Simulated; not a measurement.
Crystal: NaI.

```xyz
2
Lattice="0.0000 3.2364 3.2364 3.2364 0.0000 3.2364 3.2364 3.2364 0.0000" Properties=species:S:1:pos:R:3 pbc="T T T"
I     3.2364    3.2364    3.2364
Na    0.0000    0.0000    0.0000
```

Base run:

| Item | Value |
| --- | --- |
| Program | unnamed code |
| Functional | PBE |
| Potentials or basis | all-electron LAPW, scalar-relativistic |
| Cutoff | 133 eV |
| Density cutoff | 532 eV |
| Basis error allowed | 0.001 eV/atom |
| k mesh | 7 × 7 × 7 |
| Occupations | fermi-dirac, width 0.05 eV |
| Spin | no spin polarisation |

Its results: band gap on the k mesh 3.64 eV, direct; pressure 0.4 GPa.

After a change of settings the same cell gave: band gap on the k mesh 4.43 eV, direct; pressure -0.1 GPa. Which change was it?
A. functional from PBE to LDA
B. functional from PBE to PBEsol
C. functional from PBE to r2SCAN
D. potentials or basis from all-electron LAPW, scalar-relativistic to all-electron PAW datasets made for the crystal; k mesh from 7 × 7 × 7 to 6 × 6 × 6

C.

r2SCAN gives the wider gap, since meta-GGAs in the generalised Kohn-Sham scheme recover part of the derivative discontinuity.

Caveats: spin-orbit coupling is left out, which moves the levels of the heavy elements; an odd mesh through Γ misses points on the zone boundary, where band edges often lie (some runs).

Not every run made on this cell is shown here.

Wall-clock times with 2 atoms in the input: PBE single point (2 runs), 3.5 to 4.7 s each; LDA band structure, 6.4 s; PBEsol band structure, 6.7 s; r2SCAN band structure, 8.4 s. They ran on one thread of Arm Neoverse V1 or Intel Xeon 6975P-C (Granite Rapids). The times give a sense of scale, and aren't a controlled comparison. The hosts were shared with other jobs. The program was a development build.
